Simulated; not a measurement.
# Ga2O3: Zn on a Ga site, part 2 of 4

Aim: put Zn on a Ga site into a supercell of Ga2O3, relax it, and see where its spin, its levels and any extra charge sit.

DFT PBE, scalar-relativistic, plane waves, PAW. The steps go on from the part before.

## 3. Relaxing the defect cell

Atoms within 3.2 Å of the site are nudged at random by about 0.03 Å and given small starting moments, so that symmetry and spin can break.

input.yaml reads:

```yaml
crystal:
  lattice:
    - [0.0, -6.0742, -1.0e-06]
    - [4.721011, 1.51855, 5.630009]
    - [-7.492989, 1.51855, 5.630009]
  atoms:
    - { symbol: Zn, position: [0.2010094568, 0.4923932855, 0.3046608092], spin: 0.5 }
    - { symbol: Ga, position: [0.44865, 0.9878, 0.8068] }
    - { symbol: Ga, position: [0.7074996275, 0.4874770158, 0.308658754] }
    - { symbol: Ga, position: [0.94865, 0.9878, 0.8068] }
    - { symbol: Ga, position: [0.05135, 0.0122, 0.1932] }
    - { symbol: Ga, position: [0.30135, 0.5122, 0.6932] }
    - { symbol: Ga, position: [0.55135, 0.0122, 0.1932] }
    - { symbol: Ga, position: [0.80135, 0.5122, 0.6932] }
    - { symbol: Ga, position: [0.078505, 0.81567, 0.49835] }
    - { symbol: Ga, position: [0.328505, 0.31567, 0.99835] }
    - { symbol: Ga, position: [0.578505, 0.81567, 0.49835] }
    - { symbol: Ga, position: [0.828505, 0.31567, 0.99835] }
    - { symbol: Ga, position: [0.171495, 0.68433, 0.00165] }
    - { symbol: Ga, position: [0.421495, 0.18433, 0.50165] }
    - { symbol: Ga, position: [0.671495, 0.68433, 0.00165] }
    - { symbol: Ga, position: [0.921495, 0.18433, 0.50165] }
    - { symbol: O, position: [0.02745, 0.2194, 0.8904] }
    - { symbol: O, position: [0.52745, 0.2194, 0.8904] }
    - { symbol: O, position: [0.2786035325, 0.7253302339, 0.3906443562], spin: 0.5 }
    - { symbol: O, position: [0.77745, 0.7194, 0.3904] }
    - { symbol: O, position: [0.22255, 0.2806, 0.6096] }
    - { symbol: O, position: [0.72255, 0.2806, 0.6096] }
    - { symbol: O, position: [0.47255, 0.7806, 0.1096] }
    - { symbol: O, position: [0.97255, 0.7806, 0.1096] }
    - { symbol: O, position: [0.1472941503, 0.4631535063, 0.1135031643], spin: 0.5 }
    - { symbol: O, position: [0.3908, 0.9549, 0.6083] }
    - { symbol: O, position: [0.6408, 0.4549, 0.1083] }
    - { symbol: O, position: [0.8908, 0.9549, 0.6083] }
    - { symbol: O, position: [0.1092, 0.0451, 0.3917] }
    - { symbol: O, position: [0.3592, 0.5451, 0.8917] }
    - { symbol: O, position: [0.6092, 0.0451, 0.3917] }
    - { symbol: O, position: [0.8592, 0.5451, 0.8917] }
    - { symbol: O, position: [0.06415, 0.6242, 0.6324] }
    - { symbol: O, position: [0.56415, 0.6242, 0.6324] }
    - { symbol: O, position: [0.31415, 0.1242, 0.1324] }
    - { symbol: O, position: [0.81415, 0.1242, 0.1324] }
    - { symbol: O, position: [0.18585, 0.8758, 0.8676] }
    - { symbol: O, position: [0.68585, 0.8758, 0.8676] }
    - { symbol: O, position: [0.426765031, 0.3689783829, 0.3694715852], spin: 0.5 }
    - { symbol: O, position: [0.9368044658, 0.3716623521, 0.3664407472], spin: 0.5 }
magnetization:
  spin_polarized: true
basis:
  ecutwfc: 420
  fft_grid_basis: typed
kpoints:
  mp_grid: { grid: [2, 2, 1] }
hamiltonian:
  xc: pbe
  pseudopotentials: { kind: paw }
scf:
  occupations: { method: gaussian, width: 0.05 }
output:
  forces: true
  stress: false
  eigenvalues: false
  bader: false
  write_density: false
  volumetric_format: npy
  populations: true
relax:
  adjacent_minimum: "off"
  max_steps: 25
  f_tol: 0.05
```

Run with:

```sh
dft run input.yaml --threads 4 --pin off --max-ram 10240MiB --backend cpu --events-out ev --progress --plain --runs-dir out
```

The program printed:

```text
settings of this run that can trade accuracy for cost: output.eigenvalues: false. Do not mix this run's numbers with those of runs without the same settings; the input reference describes each key
Warning: RAYON_NUM_THREADS=4 ignored (pool sized by the plan → 4); use --threads N
Engine: dft, aarch64-unknown-linux-gnu
[... 1 set-up line as earlier in the session ...]
Pseudopotential: Zn, paw, valence charge 12, recommended cutoff 420 eV (normal), Zn.paw
[... 3 set-up lines as earlier in the session ...]
  parameter kappa = 0.804
  parameter beta = 0.06672455060314922
  exchange = pbe_x(kappa = kappa, mu = beta*pi^2/3)
  correlation = pbe_c(beta = beta)
Crystal: 40 atoms, lattice volume = 417.692 Å³
Basis set: ecut = 420 eV, 8183 PW (Γ), exchange–correlation on 90×108×128 points (8 copies of the dense FFT grid, shifted against one another)
Bands: 217, of which v1, the nominal top of the filled ones, is band 176 counted from 1 (175 counted from 0)
Symmetry: 1 space group operations
Space group: P1 (ITA 1), of the structure as read, at distance tolerance 7.5e-5 Å
Magnetic group: BNS 1.1 (UNI 1), of the structure as read, at distance tolerance 7.5e-5 Å
k-points: 4
Non-local potential: Zn, projectors of the file, l = 0: 2, l = 1: 2, l = 2: 3, l = 3: 1
Non-local potential: Ga, projectors of the file, l = 0: 2, l = 1: 2, l = 2: 3, l = 3: 1
Non-local potential: O, projectors of the file, l = 0: 2, l = 1: 2, l = 2: 1
PAW form: soft (Blöchl's): semilocal exchange-correlation on the pseudo side does not see the compensation charge
PAW one-centre angular grid: Zn, 590 points (default); XC on 64 Gauss nodes
PAW one-centre angular grid: Ga, 590 points (default); XC on 64 Gauss nodes
PAW one-centre angular grid: O, 110 points (default); XC on 64 Gauss nodes
Initial density: superposition of atomic densities (chi_scale 0.1, normalization cell, long waves kept (reshape's long-wave potential 0.07 eV rms))
Starting moments: Σ|m| = 2.5 μB on 5 of 40 sites
Initial wavefunctions: pseudopotential atomic-orbital guess
Functional: x = pbe(κ = 0.804, μ = 0.2195149727645171), c = pbe(β = 0.06672455060314922)
SCF iter   1: F=—  HF=-73701.359710 eV  |F-HF|=—  |Δ(HF+E_count)|=         —  Δρ=6.03e-2 (↑5.46e-2 ↓6.03e-2)  dr2=2.70e1  dr2_m=8.24e-1  M=1.000 μB ∫|m|=1.230 μB  β_m=0.30  ethr=3.10e-3  ⟨swp⟩=5.6  Hψ=6040  notcnv=0  defer=35
preconditioner: auto → Resta (q_TF=auto, 2.650 Å⁻¹)  ε∞=4.3  [insulator: Δε(μ)=0.070 eV  Ē_g=18.760 eV  σ=0.050 eV  W_gap=0.68  n_scr=128 (ndim 8)  ℏωp=34.0 eV  f_vac=0.000  D(μ)=6.60/eV (n_scr^D=32)  ε∞_Penn≈4.3]
spin=Collinear: Resta preconditioning applied to the charge; magnetization (m = ρ↑ − ρ↓) channel mixes plain (no charge-response kernel on spin).
SCF iter   2: F=—  HF=-73695.756150 eV  |F-HF|=—  |Δ(HF+E_count)|=    5.60e0  Δρ=3.82e-2 (↑3.55e-2 ↓3.82e-2)  dr2=1.09e1  dr2_m=3.66e-1  M=1.000 μB ∫|m|=1.185 μB  β_m=0.30  ethr=3.10e-3  ⟨swp⟩=3.0  Hψ=3429  notcnv=0  defer=278
preconditioner: auto → Kerker (q_TF=auto, 2.650 Å⁻¹)  [metal: Δε(μ)=0.043 eV  Ē_g=18.343 eV  σ=0.050 eV  W_gap=0.46  n_scr=128 (ndim 8)  ℏωp=34.0 eV  f_vac=0.000  D(μ)=12.63/eV (n_scr^D=92)]
spin=Collinear: Kerker preconditioning applied to the charge; magnetization (m = ρ↑ − ρ↓) channel mixes plain (no charge-response kernel on spin).
SCF iter   3: F=—  HF=-73692.805518 eV  |F-HF|=—  |Δ(HF+E_count)|=    2.95e0  Δρ=1.98e-2 (↑1.56e-2 ↓1.98e-2)  dr2=2.54e0  dr2_m=2.78e-1  M=1.000 μB ∫|m|=1.187 μB  β_m=0.30  ethr=3.10e-3  ⟨swp⟩=3.2  Hψ=3032  notcnv=0  defer=278
SCF iter   4: F=—  HF=-73692.365776 eV  |F-HF|=—  |Δ(HF+E_count)|=   4.40e-1  Δρ=9.97e-3 (↑9.97e-3 ↓8.83e-3)  dr2=6.63e-1  dr2_m=7.41e-2  M=1.000 μB ∫|m|=1.146 μB  β_m=0.30  ethr=7.24e-4  ⟨swp⟩=2.0  Hψ=1916  notcnv=0  defer=278
SCF iter   5: F=—  HF=-73692.299439 eV  |F-HF|=—  |Δ(HF+E_count)|=   6.63e-2  Δρ=6.42e-3 (↑4.41e-3 ↓6.42e-3)  dr2=2.35e-1  dr2_m=6.20e-2  M=1.000 μB ∫|m|=1.137 μB  β_m=0.30  ethr=1.89e-4  ⟨swp⟩=2.0  Hψ=2724  notcnv=0  defer=278
SCF iter   6: F=—  HF=-73692.324755 eV  |F-HF|=—  |Δ(HF+E_count)|=   2.53e-2  Δρ=3.67e-3 (↑3.64e-3 ↓3.67e-3)  dr2=9.22e-2  dr2_m=2.18e-2  M=1.000 μB ∫|m|=1.126 μB  β_m=0.30  ethr=6.69e-5  ⟨swp⟩=2.0  Hψ=1863  notcnv=0  defer=278
Mixer restart at iter 6: flushing history
spin-set hold released at iteration 6 (site moments contracting): the magnetisation degrees of freedom join the quasi-Newton model from the next iteration; the mixer history was flushed
SCF iter   7: F=—  HF=-73692.337779 eV  |F-HF|=—  |Δ(HF+E_count)|=   1.30e-2  Δρ=2.90e-3 (↑2.90e-3 ↓2.80e-3)  dr2=5.38e-2  dr2_m=1.18e-2  M=1.000 μB ∫|m|=1.121 μB  β_m=0.57  ethr=2.63e-5  ⟨swp⟩=1.4  Hψ=1528  notcnv=0  defer=278
SCF iter   8: F=—  HF=-73692.360911 eV  |F-HF|=—  |Δ(HF+E_count)|=   2.31e-2  Δρ=3.18e-3 (↑1.41e-3 ↓3.18e-3)  dr2=7.85e-2  dr2_m=8.07e-3  M=1.000 μB ∫|m|=1.109 μB  β_m=0.57  ethr=1.53e-5  ⟨swp⟩=2.0  Hψ=2950  notcnv=0  defer=278
SCF iter   9: F=—  HF=-73692.363850 eV  |F-HF|=—  |Δ(HF+E_count)|=   2.94e-3  Δρ=1.21e-3 (↑4.72e-4 ↓1.21e-3)  dr2=1.09e-2  dr2_m=1.15e-3  M=1.000 μB ∫|m|=1.103 μB  β_m=0.57  ethr=1.53e-5  ⟨swp⟩=2.0  Hψ=2247  notcnv=0  defer=278
SCF iter  10: F=—  HF=-73692.364558 eV  |F-HF|=—  |Δ(HF+E_count)|=   7.09e-4  Δρ=3.43e-4 (↑2.85e-4 ↓3.43e-4)  dr2=3.77e-3  dr2_m=8.00e-5  M=1.000 μB ∫|m|=1.102 μB  β_m=0.70  ethr=3.10e-6  ⟨swp⟩=2.0  Hψ=2032  notcnv=0  defer=278
SCF iter  11: F=—  HF=-73692.365318 eV  |F-HF|=—  |Δ(HF+E_count)|=   7.60e-4  Δρ=3.83e-4 (↑1.91e-4 ↓3.83e-4)  dr2=2.15e-3  dr2_m=6.88e-5  M=1.000 μB ∫|m|=1.101 μB  β_m=0.61  ethr=1.07e-6  ⟨swp⟩=2.0  Hψ=2064  notcnv=0  defer=278
SCF iter  12: F=—  HF=-73692.365005 eV  |F-HF|=—  |Δ(HF+E_count)|=   3.13e-4  Δρ=2.75e-4 (↑8.82e-5 ↓2.75e-4)  dr2=6.46e-4  dr2_m=6.30e-5  M=1.000 μB ∫|m|=1.101 μB  β_m=0.73  ethr=6.12e-7  ⟨swp⟩=2.0  Hψ=2477  notcnv=0  defer=278
SCF iter  13: F=—  HF=-73692.365033 eV  |F-HF|=—  |Δ(HF+E_count)|=   2.74e-5  Δρ=1.65e-4 (↑7.79e-5 ↓1.65e-4)  dr2=3.73e-4  dr2_m=1.51e-5  M=1.000 μB ∫|m|=1.101 μB  β_m=0.74  ethr=1.84e-7  ⟨swp⟩=2.0  Hψ=2750  notcnv=0  defer=278
SCF iter  14: F=—  HF=-73692.364996 eV  |F-HF|=—  |Δ(HF+E_count)|=   3.71e-5  Δρ=8.44e-5 (↑3.93e-5 ↓8.44e-5)  dr2=1.43e-4  dr2_m=5.34e-6  M=1.000 μB ∫|m|=1.101 μB  β_m=0.74  ethr=1.06e-7  ⟨swp⟩=2.4  Hψ=2727  notcnv=0  defer=278
SCF iter  15: F=—  HF=-73692.364974 eV  |F-HF|=—  |Δ(HF+E_count)|=   2.14e-5  Δρ=3.73e-5 (↑2.18e-5 ↓3.73e-5)  dr2=5.17e-5  dr2_m=9.54e-7  M=1.000 μB ∫|m|=1.101 μB  β_m=0.87  ethr=1.78e-8  ⟨swp⟩=2.0  Hψ=4654  notcnv=0
SCF iter  16: F=—  HF=-73692.364974 eV  |F-HF|=—  |Δ(HF+E_count)|=   2.28e-7  Δρ=5.16e-5 (↑2.27e-5 ↓5.16e-5)  dr2=3.82e-5  dr2_m=1.62e-6  M=1.000 μB ∫|m|=1.101 μB  β_m=0.89  ethr=1.47e-8  ⟨swp⟩=3.0  Hψ=4419  notcnv=0
SCF iter  17: F=—  HF=-73692.364969 eV  |F-HF|=—  |Δ(HF+E_count)|=   4.47e-6  Δρ=5.43e-5 (↑1.60e-5 ↓5.43e-5)  dr2=2.55e-5  dr2_m=2.05e-6  M=1.000 μB ∫|m|=1.101 μB  β_m=0.74  ethr=1.09e-8  ⟨swp⟩=3.0  Hψ=4373  notcnv=0
SCF iter  18: F=—  HF=-73692.364967 eV  |F-HF|=—  |Δ(HF+E_count)|=   1.98e-6  Δρ=4.37e-5 (↑7.61e-6 ↓4.37e-5)  dr2=1.23e-5  dr2_m=1.59e-6  M=1.000 μB ∫|m|=1.101 μB  β_m=0.63  ethr=7.26e-9  ⟨swp⟩=3.0  Hψ=3749  notcnv=0
SCF iter  19: F=-73692.364966 eV  HF=-73692.364967 eV  |F-HF|=1.30e-6  |Δ(HF+E_count)|=   4.16e-7  Δρ=8.61e-6 (↑5.81e-6 ↓8.61e-6)  dr2=1.67e-6  dr2_m=4.73e-8  M=1.000 μB ∫|m|=1.101 μB  ethr=3.51e-9  ⟨swp⟩=3.0  Hψ=3286  notcnv=0
SCF 1 converged in 19 iterations: F = -73692.364966 eV  dr2 = 1.67e-6
relax step   1: F+E_penalty+E_count = -73692.36496575 eV  Δ(F+E_penalty+E_count) = +0.000e0 eV  max|allowed force component| = 2.408e0 eV/Å  Δτ_max = 0.0000 Å  (19 SCF iters, dr2 threshold 6.25e-5 eV, accepted)
[... 23 lines left out ...]
relax step   2: F+E_penalty+E_count = -73692.65240090 eV  Δ(F+E_penalty+E_count) = -2.874e-1 eV  max|allowed force component| = 1.285e0 eV/Å  Δτ_max = 0.0732 Å  (11 SCF iters, dr2 threshold 1.00e-4 eV, accepted)
[... 13 lines left out ...]
relax step   3: F+E_penalty+E_count = -73692.79720362 eV  Δ(F+E_penalty+E_count) = -1.448e-1 eV  max|allowed force component| = 8.548e-2 eV/Å  Δτ_max = 0.0764 Å  (9 SCF iters, dr2 threshold 1.00e-4 eV, accepted)
[... 18 lines left out ...]
relax step   4: F+E_penalty+E_count = -73692.79865327 eV  Δ(F+E_penalty+E_count) = -1.450e-3 eV  max|allowed force component| = 9.773e-2 eV/Å  Δτ_max = 0.0220 Å  (13 SCF iters, accepted)
[... 19 lines left out ...]
relax step   5: F+E_penalty+E_count = -73692.80028787 eV  Δ(F+E_penalty+E_count) = -1.635e-3 eV  max|allowed force component| = 1.464e-2 eV/Å  Δτ_max = 0.0080 Å  (13 SCF iters, accepted)
SCF converged after 13 iterations
Magnetization: 1.0000 μB (176.0000 up, 175.0000 down)
Absolute magnetization: 1.1080 μB (∫|ρ↑−ρ↓|, with the PAW one-centre terms)
Spin contamination: 0.0012 ħ² per cell (⟨S²⟩ above its minimum at these occupations)
Per-site moments (μB) at R_I (Å): [(0.05719692866323263, 0.7781873790053057), (0.0002383668089599241, 0.757091363847611), (0.001222670067342689, 0.7574291374976161), (0.00029689001753298885, 0.7570273981634259), (0.00044426765324362194, 0.7565688936341481), (0.0005163302703855368, 0.7575132331613685), (0.00032353748528457656, 0.7554156784385163), (0.0005028221136046798, 0.7575014582954454), (0.00022235131815737759, 0.7914245027734014), (-0.00024668538467547606, 0.8033588597358167), (0.00022904139113106875, 0.7909473118599686), (-0.00023527609675817824, 0.802407656134209), (-4.6585328696221624e-5, 0.7986356248203513), (-0.00039775138868203584, 0.7863446008412086), (-9.310066442743019e-5, 0.7971670303419001), (-0.00048488029162336704, 0.7862006082139552), (0.037403541587725166, 0.7570273981634259), (0.010917253153564776, 0.757091363847611), (0.11496940496462228, 0.7781873790053057), (0.011734255563878679, 0.7574291374976161), (0.032011144719249235, 0.7575132331613685), (0.029968700902204503, 0.7575014582954454), (0.007331157982854938, 0.7554156784385163), (0.009602574208563265, 0.7565688936341481), (0.04941338008415039, 0.7913095943569018), (0.00923533097941952, 0.7670734638617823), (0.005614984828243248, 0.7697895063057875), (0.0015088501773724888, 0.7687059739415891), (0.017477710781144594, 0.7672286126083425), (0.006950458137201339, 0.7668772073005085), (0.022847025045586354, 0.768014803005868), (0.007017020432774687, 0.7659260262220778), (0.021354675786403134, 0.7592430789572159), (0.024240937629905528, 0.7595213057826407), (0.04532078128437719, 0.7615059690864335), (0.04345360615241339, 0.7618051271981046), (0.00766812753665752, 0.7590221694735344), (0.007472741874751201, 0.7581901868704841), (0.1539822000231507, 0.7578670078732449), (0.16225548959191052, 0.7580138742800745)]
Free energy (F): -73692.800288 eV
Harris-Foulkes:  -73692.800288 eV  (|F-HF|=7.42e-10)
Internal energy: -73692.787664 eV  (E = F + TS)
E sigma→0 (E₀):  -73692.793976 eV
Entropy (-TS):   -0.012624 eV (-0.316 meV/atom)
Fermi energy:    8.240951 eV
--- Per-component energies (eV) ---
  E_band       = -300.832326
  E_kinetic    = 6100.975988
  E_local      = -36129.953672  (includes V_loc(G=0)·N_el)
  E_nonlocal   = 8272.280691
  E_hartree    = 16140.830667
  E_xc         = -2920.919814
  E_vxc        = -3158.467512  (∫ρ·V_xc dr)
  E_paw        = -35602.187690  (= ΣΔE_a)
  E_vpaw       = -7667.386543  (= ΣTr[D̂ρ^β])
  E_aug_tail   = 0.057241  (compensation charges beyond the density's cutoff)
  E_ewald      = -29553.871076
  E_smearing   = -0.012624  (= −TS)
  E_closure    = 0.000000  (closes the sum)
  Σ components = -73692.800288   (vs F -73692.800288, Δ=0.00e0)
--- Forces (eV/Å), atoms counted from 1 ---
  atom   1  Zn     0.00848646    -0.00014326     0.00198166
  atom   2  Ga     0.00118403     0.00302111     0.00758980
  atom   3  Ga    -0.00167742     0.00247093    -0.00824495
  atom   4  Ga    -0.00002397    -0.00151152     0.00280836
  atom   5  Ga     0.00869165    -0.00138480     0.00496995
  atom   6  Ga    -0.00409470    -0.00905842     0.00320512
  atom   7  Ga     0.00661967    -0.00437494     0.00669545
  atom   8  Ga    -0.00053763     0.00340258     0.00228570
  atom   9  Ga    -0.00331128    -0.00496792     0.00262962
  atom  10  Ga     0.00459110    -0.00143298    -0.00939749
  atom  11  Ga    -0.00534155     0.00359608     0.00156877
  atom  12  Ga     0.00611583     0.00237317    -0.01002411
  atom  13  Ga     0.00733466    -0.00038952    -0.00751117
  atom  14  Ga    -0.00426569     0.00130407     0.00214705
  atom  15  Ga     0.00726150     0.00071298    -0.01464342
  atom  16  Ga    -0.00685609     0.00112529     0.00841789
  atom  17  O     -0.00048196    -0.00661028     0.00573534
  atom  18  O     -0.00332623    -0.00107483     0.00174914
  atom  19  O      0.00153832    -0.00051821     0.00345264
  atom  20  O      0.00185930     0.00252820     0.00279621
  atom  21  O      0.00481502     0.00670965    -0.00373677
  atom  22  O      0.00598097     0.00183921    -0.00206593
  atom  23  O     -0.00551496     0.00499117     0.00206065
  atom  24  O     -0.00455337    -0.00689423    -0.00024675
  atom  25  O      0.00665077     0.00040078    -0.00347977
  atom  26  O     -0.00107453     0.00248739    -0.00584528
  atom  27  O      0.00175638     0.00037214     0.00267436
  atom  28  O      0.00043362     0.00089689    -0.00201418
  atom  29  O     -0.00327188    -0.00092405     0.00301255
  atom  30  O     -0.00069271     0.00210498     0.00179387
  atom  31  O     -0.00357972     0.00167775    -0.00084784
  atom  32  O      0.00041747    -0.00225737     0.00334575
  atom  33  O      0.00248427    -0.00237170     0.00007634
  atom  34  O      0.00207949    -0.00075179    -0.00025920
  atom  35  O     -0.00664110    -0.00052543     0.00284119
  atom  36  O     -0.00903718    -0.00202769     0.00607978
  atom  37  O     -0.00170495     0.00257969    -0.00466356
  atom  38  O     -0.00516187     0.00154092    -0.00462001
  atom  39  O     -0.00395216     0.00036627     0.00062580
  atom  40  O     -0.00319643     0.00071813    -0.00295025
  max |Σ_I F_I| component: 7.73e-6 eV/Å
--- Relaxed structure (5 steps of the walk, 5 accepted, 0 SCFs on fresh bases) ---
  F+E_penalty+E_count = -73692.80028787 eV   max|allowed force component| = 1.464e-2 eV/Å
  atoms:
    - { symbol: Zn, position: [0.19887818919876402, 0.4908828589170802, 0.3043262339311975] }
    - { symbol: Ga, position: [0.4501509600742583, 0.9909854481883543, 0.8076016339750752] }
    - { symbol: Ga, position: [0.6983765795719917, 0.48727693739347233, 0.30727224338652015] }
    - { symbol: Ga, position: [0.9495399485636088, 0.9882184726177373, 0.8058616143977902] }
    - { symbol: Ga, position: [0.05223925988751245, 0.013419035323835912, 0.19519183469274887] }
    - { symbol: Ga, position: [0.3006232387644742, 0.5102651751252341, 0.6923318121077878] }
    - { symbol: Ga, position: [0.5513993383959738, 0.01215818130146576, 0.19467651568433647] }
    - { symbol: Ga, position: [0.8002815658425344, 0.5089296638950189, 0.6932705278144444] }
    - { symbol: Ga, position: [0.07827030844179003, 0.8149728842945244, 0.4965709380752104] }
    - { symbol: Ga, position: [0.32855744619824784, 0.3199860391847518, 0.99755915704165] }
    - { symbol: Ga, position: [0.5780132935567845, 0.8145282661811257, 0.4963452788603997] }
    - { symbol: Ga, position: [0.8310036454583697, 0.3195443711709261, 0.9977875367859503] }
    - { symbol: Ga, position: [0.17189246187864657, 0.6845136639631255, 0.0030879064293943825] }
    - { symbol: Ga, position: [0.42213193105903046, 0.18170804043863842, 0.5045180535640024] }
    - { symbol: Ga, position: [0.672301255743801, 0.6859822838921519, 0.0025513487067528873] }
    - { symbol: Ga, position: [0.9212075639096537, 0.18194965330233936, 0.5042746071366071] }
    - { symbol: O, position: [0.02753756664322221, 0.22253366141216357, 0.8841987972387709] }
    - { symbol: O, position: [0.5285867439843122, 0.2241630552788788, 0.8882749855288534] }
    - { symbol: O, position: [0.2796038244785502, 0.7309380036388531, 0.3864926202183626] }
    - { symbol: O, position: [0.7773885963247826, 0.7222412034154345, 0.384560519868632] }
    - { symbol: O, position: [0.22244442761844513, 0.2743624941588956, 0.6169747091730742] }
    - { symbol: O, position: [0.72328527328895, 0.2723023777230144, 0.6195154733758564] }
    - { symbol: O, position: [0.4732450256634184, 0.7802620158365476, 0.1126907209458737] }
    - { symbol: O, position: [0.9733899736119571, 0.781339810405177, 0.11275266541182333] }
    - { symbol: O, position: [0.1380531610651176, 0.4520646216517282, 0.10029126441938459] }
    - { symbol: O, position: [0.39047145466845545, 0.9523873577864888, 0.6098909960233594] }
    - { symbol: O, position: [0.6409825117707458, 0.455364616208892, 0.10839783893711473] }
    - { symbol: O, position: [0.8897921628456449, 0.9495504510811393, 0.6077291718190058] }
    - { symbol: O, position: [0.10971485355722456, 0.0480411627214018, 0.39323077455167793] }
    - { symbol: O, position: [0.36280394400707083, 0.5499332230491035, 0.8898964962185876] }
    - { symbol: O, position: [0.6108510814391721, 0.046024822567839685, 0.39296802955197097] }
    - { symbol: O, position: [0.8580214533420791, 0.5501373807292297, 0.8904605962035722] }
    - { symbol: O, position: [0.06133963386772323, 0.6202772274231765, 0.6280240133562938] }
    - { symbol: O, position: [0.5622112354143802, 0.6198379178466122, 0.6270723914118204] }
    - { symbol: O, position: [0.31545472956463344, 0.12814288742977584, 0.1331394170524314] }
    - { symbol: O, position: [0.8148404829101409, 0.12768788693835925, 0.1329955595937839] }
    - { symbol: O, position: [0.1875093503009093, 0.8766057303925389, 0.869498208107667] }
    - { symbol: O, position: [0.6871967530993921, 0.8775785044491597, 0.8690816403993715] }
    - { symbol: O, position: [0.44076884625622903, 0.36987890562356307, 0.3721776233555639] }
    - { symbol: O, position: [0.9303661916320025, 0.37051848354224365, 0.37233766074728075] }
--- Löwdin populations: 40 sites ---
  site symbol       q [e]    m [muB]
     0     Zn     10.4169     0.0457
     1     Ga     11.9497    -0.0013
     2     Ga     11.9948    -0.0094
     3     Ga     11.9498    -0.0017
     4     Ga     11.9549    -0.0036
     5     Ga     11.9556    -0.0028
     6     Ga     11.9499    -0.0039
     7     Ga     11.9492    -0.0027
     8     Ga     11.9857    -0.0038
     9     Ga     11.9824    -0.0034
    10     Ga     11.9862    -0.0043
    11     Ga     11.9820    -0.0035
    12     Ga     11.9871    -0.0019
    13     Ga     11.9813    -0.0061
    14     Ga     11.9739    -0.0010
    15     Ga     11.9811    -0.0064
    16      O      6.6446     0.0451
    17      O      6.6532     0.0131
    18      O      6.7699     0.1422
    19      O      6.6575     0.0143
    20      O      6.6466     0.0385
    21      O      6.6464     0.0365
    22      O      6.6571     0.0089
    23      O      6.6580     0.0117
    24      O      6.7531     0.0584
    25      O      6.6340     0.0108
    26      O      6.6351     0.0066
    27      O      6.6356     0.0018
    28      O      6.6294     0.0201
    29      O      6.6354     0.0081
    30      O      6.6269     0.0263
    31      O      6.6344     0.0082
    32      O      6.6440     0.0255
    33      O      6.6431     0.0288
    34      O      6.6339     0.0539
    35      O      6.6353     0.0517
    36      O      6.6511     0.0092
    37      O      6.6507     0.0090
    38      O      6.7357     0.1894
    39      O      6.7330     0.1992
  spilling = 0.003348 (of n_electrons = 351.000000)
settings of this run that can trade accuracy for cost: output.eigenvalues: false. Do not mix this run's numbers with those of runs without the same settings; the input reference describes each key
```

Wall time 3.2 min (4 threads of Arm Neoverse N1, shared host); peak memory 2 GiB.

| step | energy from step 1 (eV) | largest force component (eV/Å) |
| --- | --- | --- |
| 1 | 0.000 | 2.408 |
| 2 | -0.287 | 1.285 |
| 3 | -0.432 | 0.085 |
| 4 | -0.434 | 0.098 |
| 5 | -0.435 | 0.015 |

(Part 2 of 4 ends here.)
